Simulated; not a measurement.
# CdTe (F-43m): relaxation of the atoms with RPBE-LYP

Aim: the relaxation of the atoms of CdTe with RPBE-LYP.

Program: an electronic-structure code. These are calculated values, not measurements. Logs are shortened: lines on timing, memory, paths and dates and some standing lists are left out, and cuts for length are marked.

## (1) The undisturbed crystal

Symmetry: F-43m, No. 216, cubic system. Conventional cell: a = 6.410 Å, b = 6.410 Å, c = 6.410 Å, α = 90.00°, β = 90.00°, γ = 90.00°. Te (site symmetry -43m) is surrounded by 4 Cd at 2.78 Å. Cd (site symmetry -43m) has 4 Te at 2.78 Å as nearest neighbours.

## (2) Relaxation of the atoms, RPBE-LYP (cell strained at random at fixed volume)

input.yaml reads:

```yaml
crystal:
  lattice:
    - [0.100827, 3.179532, 3.306737]
    - [3.294701, 0.082218, 3.325346]
    - [3.262604, 3.166044, 0.114315]
  atoms:
    - { symbol: Te, position: [0.75, 0.75, 0.75] }
    - { symbol: Cd, position: [0.0, 0.0, 0.0] }
kpoints:
  mp_grid: { grid: [5, 5, 5] }
scf:
  occupations: { method: gaussian, width: 0.05 }
hamiltonian:
  xc: { exchange: rpbe, correlation: lyp }
  pseudopotentials:
    kind: all_electron
    lapw: { basis_error: 0.002 }
    dirac_shells: { Cd: ["3p", "3d"], Te: ["3p", "3d"] }
output:
  forces: true
  stress: true
relax:
  f_tol: 0.01
  max_steps: 60
```

Potentials or basis: all-electron LAPW, inner shells corrected to Dirac's equation.

Run with:

```sh
$ dft run input.yaml --threads 1 --pin off --max-ram 2560MiB --backend cpu --events-out ev --progress --plain --runs-dir out
```

The log of the run:

```text
Warning: RAYON_NUM_THREADS=1 ignored (pool sized by the plan → 1); use --threads N
The last accepted step is kept in <dir> (removed where the run ends without a failure and the disk answers)
LAPW: plane waves up to 8.415 Å⁻¹, error target 2.0e-3 eV per atom; small_component_spin mean_spin; Cd in spheres of 1.332 Å, 20 of its electrons in bands, Dirac shells [2p, 3p, 3d]; Te in spheres of 1.317 Å, 24 of its electrons in bands, Dirac shells [2p, 3p, 3d] (how accurate: hamiltonian.pseudopotentials.lapw.basis_error, Limitations)
Engine: dft, x86_64-unknown-linux-gnu
Pseudopotentials: kind: all_electron
Pseudopotential: Te, LAPW, valence charge 24, lapw/all_electron/scalar/gaussian/Te, Koelling and Harmon's equation with Dirac's for 2p 3p 3d, gaussian nucleus
Pseudopotential: Cd, LAPW, valence charge 20, lapw/all_electron/scalar/gaussian/Cd, Koelling and Harmon's equation with Dirac's for 2p 3p 3d, gaussian nucleus
Functional definition: unnamed
  exchange = rpbe_x
  correlation = lyp_c
Crystal: 2 atoms, lattice volume = 65.844 Å³
Basis set: ecut = 269.81364644068077 eV, 657 PW (Γ), FFT grids on a1−a2, a2−a3, a3, exchange–correlation at level 2
Bands: 27, of which v1, the nominal top of the filled ones, is band 22 counted from 1 (21 counted from 0)
Symmetry: 1 space group operations
Space group: P1 (ITA 1), of the structure as read, at distance tolerance 4.0e-5 Å
k-points: 63 of 125 (time reversal used)
Non-local potential: Te, projectors of the file, none
Non-local potential: Cd, projectors of the file, none
Initial density: superposition of atomic densities (chi_scale 0.1, normalization cell, long waves kept (reshape's long-wave potential 0.00 eV rms))
Initial wavefunctions: plane waves of lowest kinetic energy (no species holds an atomic orbital)
Functional: x = rpbe, c = lyp
iter 1 solved again at ethr=1.75e-3 eV; its pass at ethr=1.00e-1 eV (dr2=7.70e-1 eV) is discarded
SCF iter   1: F=—  HF=-337228.733395 eV  |F-HF|=—  |Δ(HF+E_count)|=         —  Δρ=2.29e-2  dr2=7.72e-1  ethr=1.75e-3  ⟨swp⟩=2.0  Hψ=11001  notcnv=0
preconditioner: auto → none  [insulator: Δε(μ)=1.194 eV  Ē_g=11.991 eV  σ=0.050 eV  W_gap=1.00  n_scr=14 (ndim 8)  ℏωp=19.4 eV  f_vac=0.187  D(μ)=0.00/eV (n_scr^D=0)  ε∞_Penn≈3.6]
iter 2 solved again at ethr=6.62e-5 eV; its pass at ethr=1.75e-3 eV (dr2=2.91e-2 eV) is discarded
SCF iter   2: F=—  HF=-337228.497991 eV  |F-HF|=—  |Δ(HF+E_count)|=   2.35e-1  Δρ=6.74e-3  dr2=2.92e-2  ethr=6.62e-5  ⟨swp⟩=2.0  Hψ=8620  notcnv=0
SCF iter   3: F=—  HF=-337228.478090 eV  |F-HF|=—  |Δ(HF+E_count)|=   1.99e-2  Δρ=3.90e-3  dr2=1.08e-2  ethr=6.62e-5  ⟨swp⟩=2.5  Hψ=5019  notcnv=0
SCF iter   4: F=—  HF=-337228.479310 eV  |F-HF|=—  |Δ(HF+E_count)|=   1.22e-3  Δρ=1.56e-3  dr2=1.95e-3  ethr=2.46e-5  ⟨swp⟩=2.0  Hψ=4828  notcnv=0
SCF iter   5: F=—  HF=-337228.479645 eV  |F-HF|=—  |Δ(HF+E_count)|=   3.35e-4  Δρ=3.21e-4  dr2=5.34e-5  ethr=4.44e-6  ⟨swp⟩=2.0  Hψ=4678  notcnv=0
SCF iter   6: F=-337228.479687 eV  HF=-337228.479683 eV  |F-HF|=3.50e-6  |Δ(HF+E_count)|=   3.82e-5  Δρ=5.75e-5  dr2=1.26e-6  ethr=1.21e-7  ⟨swp⟩=3.0  Hψ=4830  notcnv=0
SCF 1 converged in 6 iterations: F = -337228.479687 eV  dr2 = 1.26e-6
relax step   1: F+E_penalty+E_count = -337228.47968660 eV  Δ(F+E_penalty+E_count) = +0.000e0 eV  max|allowed force component| = 3.321e-1 eV/Å  Δτ_max = 0.0000 Å  (6 SCF iters, dr2 threshold 2.50e-6 eV, accepted)
Initial density: handed on by an earlier stage of this run
Initial wavefunctions: those handed on with the density
iter 1 solved again at ethr=4.49e-5 eV; its pass at ethr=1.00e-1 eV (dr2=1.98e-2 eV) is discarded
SCF iter   1: F=—  HF=-337228.481359 eV  |F-HF|=—  |Δ(HF+E_count)|=         —  Δρ=3.47e-3  dr2=1.52e-2  ethr=4.49e-5  ⟨swp⟩=4.0  Hψ=9680  notcnv=0
preconditioner: auto → none  [insulator: Δε(μ)=0.727 eV  Ē_g=12.356 eV  σ=0.050 eV  W_gap=1.00  n_scr=14 (ndim 8)  ℏωp=19.4 eV  f_vac=0.233  D(μ)=0.00/eV (n_scr^D=0)  ε∞_Penn≈3.5]
iter 2 solved again at ethr=1.97e-6 eV; its pass at ethr=3.45e-5 eV (dr2=8.67e-4 eV) is discarded
SCF iter   2: F=—  HF=-337228.477709 eV  |F-HF|=—  |Δ(HF+E_count)|=   3.65e-3  Δρ=1.19e-3  dr2=8.64e-4  ethr=1.97e-6  ⟨swp⟩=2.0  Hψ=8200  notcnv=0
SCF iter   3: F=—  HF=-337228.477807 eV  |F-HF|=—  |Δ(HF+E_count)|=   9.80e-5  Δρ=5.39e-4  dr2=2.05e-4  ethr=1.96e-6  ⟨swp⟩=2.0  Hψ=4662  notcnv=0
SCF iter   4: F=—  HF=-337228.477903 eV  |F-HF|=—  |Δ(HF+E_count)|=   9.60e-5  Δρ=7.81e-5  dr2=4.36e-6  ethr=4.66e-7  ⟨swp⟩=2.4  Hψ=4688  notcnv=0
SCF iter   5: F=-337228.477902 eV  HF=-337228.477904 eV  |F-HF|=1.44e-6  |Δ(HF+E_count)|=   7.08e-7  Δρ=2.31e-5  dr2=5.41e-7  ethr=9.91e-9  ⟨swp⟩=3.0  Hψ=5095  notcnv=0
SCF 2 converged in 5 iterations: F = -337228.477902 eV  dr2 = 5.41e-7
relax step   2: F+E_penalty+E_count = -337228.47790246 eV  Δ(F+E_penalty+E_count) = +1.784e-3 eV  max|allowed force component| = 3.546e-1 eV/Å  Δτ_max = 0.0839 Å  (5 SCF iters, dr2 threshold 6.89e-6 eV, rejected (line search))
SCF iter   1: F=—  HF=-337228.499807 eV  |F-HF|=—  |Δ(HF+E_count)|=         —  Δρ=1.82e-3  dr2=4.22e-3  ethr=8.66e-5  ⟨swp⟩=4.0  Hψ=6774  notcnv=0
preconditioner: auto → none  [insulator: Δε(μ)=0.776 eV  Ē_g=12.364 eV  σ=0.050 eV  W_gap=1.00  n_scr=14 (ndim 8)  ℏωp=19.4 eV  f_vac=0.234  D(μ)=0.00/eV (n_scr^D=0)  ε∞_Penn≈3.5]
iter 2 solved again at ethr=4.63e-7 eV; its pass at ethr=9.58e-6 eV (dr2=2.04e-4 eV) is discarded
SCF iter   2: F=—  HF=-337228.498698 eV  |F-HF|=—  |Δ(HF+E_count)|=   1.11e-3  Δρ=5.82e-4  dr2=2.03e-4  ethr=4.63e-7  ⟨swp⟩=2.0  Hψ=8127  notcnv=0
SCF iter   3: F=—  HF=-337228.498718 eV  |F-HF|=—  |Δ(HF+E_count)|=   2.06e-5  Δρ=2.65e-4  dr2=4.93e-5  ethr=4.62e-7  ⟨swp⟩=2.0  Hψ=4662  notcnv=0
SCF iter   4: F=—  HF=-337228.498741 eV  |F-HF|=—  |Δ(HF+E_count)|=   2.31e-5  Δρ=4.02e-5  dr2=1.11e-6  ethr=1.12e-7  ⟨swp⟩=2.2  Hψ=4673  notcnv=0
SCF iter   5: F=—  HF=-337228.498742 eV  |F-HF|=—  |Δ(HF+E_count)|=   3.04e-7  Δρ=1.05e-5  dr2=1.20e-7  ethr=2.51e-9  ⟨swp⟩=3.0  Hψ=4961  notcnv=0
SCF iter   6: F=-337228.498742 eV  HF=-337228.498742 eV  |F-HF|=5.70e-9  |Δ(HF+E_count)|=   7.38e-8  Δρ=2.51e-6  dr2=3.27e-9  ethr=2.73e-10  ⟨swp⟩=3.0  Hψ=5129  notcnv=0
SCF 3 converged in 6 iterations: F = -337228.498742 eV  dr2 = 3.27e-9
relax step   3: F+E_penalty+E_count = -337228.49874171 eV  Δ(F+E_penalty+E_count) = -1.906e-2 eV  max|allowed force component| = 8.693e-3 eV/Å  Δτ_max = 0.0419 Å  (6 SCF iters, accepted)
SCF converged after 6 iterations
Free energy (F): -337228.498742 eV
Harris-Foulkes:  -337228.498742 eV  (|F-HF|=5.70e-9)
Internal energy: -337228.498742 eV  (E = F + TS)
E sigma→0 (E₀):  -337228.498742 eV
Fermi energy:    10.405321 eV
--- Per-component energies (eV) ---
  E_band       = -1594.556524
  E_kinetic    = 355272.259318
  E_xc         = -9016.872268
  E_electrostatic = -683483.885792  (all electrons and nuclei)
  E_smearing   = -0.000000  (= −TS)
  E_closure    = 0.000000  (closes the sum)
  E_atoms      = -337225.435856  (free atoms, spherical and without spin; not in F)
  Σ components = -337228.498742   (vs F -337228.498742, Δ=0.00e0)
  Basis errors (estimates in eV, not in F): energy 8.8e-4 per atom: plane waves 8.5e-4 (5.1e-4 summed), levels above the bands 0.0e0, relativity 2.0e-7, radial functions 3.3e-5, core shells 1.6e-6; eigenvalues (radial functions only) 5.7e-7; not estimated: angular momenta, meshes, grids; target (lapw.basis_error) 2.0e-3; muffin-tin radii Cd 1.332 Å, Te 1.317 Å
--- Forces (eV/Å), atoms counted from 1 ---
  atom   1  Te     0.00506390     0.00870413     0.00131074
  atom   2  Cd    -0.00505119    -0.00868124    -0.00130420
  max |Σ_I F_I| component: 2.29e-5 eV/Å
--- Stress (GPa, compression-positive) ---
        8.684896      -0.381795      -0.648508
       -0.381795       8.930325      -0.507093
       -0.648508      -0.507093       8.570052
  P = ⅓ Tr σ = 8.7284 GPa (87.284 kbar)
--- Relaxed structure (3 steps of the walk, 2 accepted, 0 SCFs on fresh bases) ---
  F+E_penalty+E_count = -337228.49874171 eV   max|allowed force component| = 8.693e-3 eV/Å
  atoms:
    - { symbol: Te, position: [0.7539064360253461, 0.7506849778483482, 0.7560491055767659] }
    - { symbol: Cd, position: [-0.003906436025345966, -0.0006849778483480982, -0.00604910557676594] }
```

Run time: 65 s. Hardware: 1 thread of Intel Xeon Platinum 8259CL at 2.50GHz (Skylake/Cascade Lake), shared host; peak memory 0.44 GiB.

Results:

```
Free energy                  : -337228.4987 eV
Energy gained by relaxing    : 9.5 meV/atom
Ionic steps                  : 2
Pressure after relaxing      : 8.7 GPa
Largest force after relaxing : 0.010 eV/Å
Band gap on the k mesh       : 0.78 eV
```

Forces in eV/Å, atoms in the order of the input:
```
Te   0.005  0.009  0.001
Cd  -0.005 -0.009 -0.001
```

Stress tensor (GPa, compression positive):
```
 8.68 -0.38 -0.65
-0.38  8.93 -0.51
-0.65 -0.51  8.57
```

Step by step:
| step | energy change (eV) | largest force (eV/Å) |
| --- | --- | --- |
| 1 | 0.0000 | 0.4295 |
| 2 | -0.0191 | 0.0102 |

Final structure:
```yaml
crystal:
  lattice:
    - [0.10083, 3.17953, 3.30674]
    - [3.29470, 0.08222, 3.32535]
    - [3.26260, 3.16604, 0.11431]
  atoms:
    - { symbol: Te, position: [0.75391, 0.75068, 0.75605] }
    - { symbol: Cd, position: [0.99609, 0.99932, 0.99395] }
```

Caveat: spin-orbit coupling is left out, which moves the levels of the heavy elements; an odd mesh through Γ misses points on the zone boundary, where band edges often lie.

## (3) For comparison

An earlier run on the cell as given: functional PBE; potentials or basis all-electron LAPW, scalar-relativistic; cutoff 260 eV (chosen from the basis error); basis error allowed 0.001 eV/atom; k mesh 7 × 7 × 7; occupations fermi-dirac, width 0.05 eV; no spin polarisation.

- Pressure: 4.3 GPa
- Band gap on the k mesh: 0.87 eV, direct
- Loewdin charges: Te -0.95; Cd +1.17 e
